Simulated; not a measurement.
## Cu3Pd: equation of state with r2SCAN

Crystal: Cu3Pd.

```
Pd Cu
1.0
     3.69700    0.00000    0.00000
     0.00000    3.69700    0.00000
     0.00000    0.00000    3.65900
Pd Cu
1 3
Direct
  0.00000 0.00000 0.00000
  0.50000 0.50000 0.00000
  0.50000 0.00000 0.50000
  0.00000 0.50000 0.50000
```

* Program: an electronic-structure code
* Task: equation of state
* Functional: r2SCAN
* Potentials or basis: built-in PAW
* Cutoff: 500 eV
* Density cutoff: 2000 eV
* k mesh: 7 × 7 × 7
* Occupations: fermi-dirac, width 0.05 eV
* Spin: no spin polarisation

The equilibrium volume is 12.40 Å³/atom, the bulk modulus at fixed shape and positions is 168 GPa and the pressure derivative of the bulk modulus is 5.2.

Energy against volume, from the lowest point:
| volume (Å³/atom) | energy (meV/atom) |
| --- | --- |
| 11.752 | 19.12 |
| 12.003 | 6.54 |
| 12.253 | 0.43 |
| 12.503 | 0.00 |
| 12.753 | 4.62 |
| 13.003 | 13.67 |
| 13.253 | 26.65 |

All runs of the series together: 69 s on 2 threads of Arm Neoverse V1, with other jobs on the host.

Caveat: the cell was scaled at fixed shape and fractional positions, which overstates the stiffness of a crystal with free parameters, most of all of layers and chains; the PAW data sets were made with another functional, which shifts forces and pressure a little.
